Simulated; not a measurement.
EuZn2As2:

```
CELL_PARAMETERS angstrom
4.20701 0.00000 0.00000
-2.10350 3.64337 0.00000
0.00000 0.00000 7.08760
ATOMIC_POSITIONS crystal
Eu 0.00000 0.00000 0.00000
As 0.33333 0.66667 0.26695
As 0.66667 0.33333 0.73305
Zn 0.33333 0.66667 0.63249
Zn 0.66667 0.33333 0.36751
```

The cell is a database's computed one.

| Quantity | Value |
| --- | --- |
| Program | unnamed code |
| Task | relaxation of cell and atoms |
| Functional | BLYP |
| Potentials or basis | built-in PAW |
| Cutoff | 420 eV (not typed: the program's choice for these potentials) |
| k mesh | 7 × 7 × 4 |
| Occupations | fermi-dirac, width 0.05 eV |
| Spin | collinear spin, ferromagnetic start |
| Starting moments | [7.0, 0.0, 0.0, 0.0, 0.0] μB |

At the start: volume 21.73 Å³/atom.

Task: How do energy, volume and symmetry change on relaxing?

Result: It ends after 6 steps and the volume is 23.70 Å³/atom (+9.1 %); space group P-3m1 (No. 164, to 0.05 Å); moment 6.95 μB per cell.

The path:
| step | energy change (eV) | largest force (eV/Å) | volume (Å³) |
| --- | --- | --- | --- |
| 1 | 0.0000 | 0.2720 | 108.64 |
| 2 | -0.1446 | 0.2398 | 118.33 |
| 3 | -0.1534 | 0.0354 | 118.32 |
| 4 | -0.1537 | 0.0155 | 118.47 |
| 5 | -0.1538 | 0.0018 | 118.48 |
| 6 | -0.1578 | 0.0025 | 118.48 |

Final structure:
```cif
data_structure
_symmetry_space_group_name_H-M 'P 1'
_symmetry_Int_Tables_number 1
_cell_length_a 4.3491
_cell_length_b 4.3491
_cell_length_c 7.2326
_cell_angle_alpha 90.000
_cell_angle_beta 90.000
_cell_angle_gamma 120.000
_cell_volume 118.48
loop_
_atom_site_label
_atom_site_type_symbol
_atom_site_fract_x
_atom_site_fract_y
_atom_site_fract_z
_atom_site_occupancy
Eu1 Eu 0.00000 0.00000 0.00000 1
As1 As 0.33333 0.66667 0.26512 1
As2 As 0.66667 0.33333 0.73488 1
Zn1 Zn 0.33333 0.66667 0.63554 1
Zn2 Zn 0.66667 0.33333 0.36446 1
```

Caveat: the plane-wave basis is chosen anew once the cell has moved, so the energies of steps on either side of that aren't comparable; a cell with one magnetic atom can't hold antiferromagnetic order, which such compounds often take; without U or exact exchange the f levels are misplaced, which can shift volumes; the PAW data sets come from PBE, with cores solved anew for the run's functional, which leaves a small shift of forces and pressure.

Time and hardware: the BLYP cell relaxation behind this (5 atoms in its input) took 43 s on 2 threads of Intel Xeon Platinum 8488C (Sapphire Rapids), with a peak memory of 0.67 GiB. The command was `dft run input.yaml --threads 2 --pin off --max-ram 5632MiB --backend cpu --events-out ev --progress --plain --runs-dir out`. The host was shared with other jobs. The program was a development build.
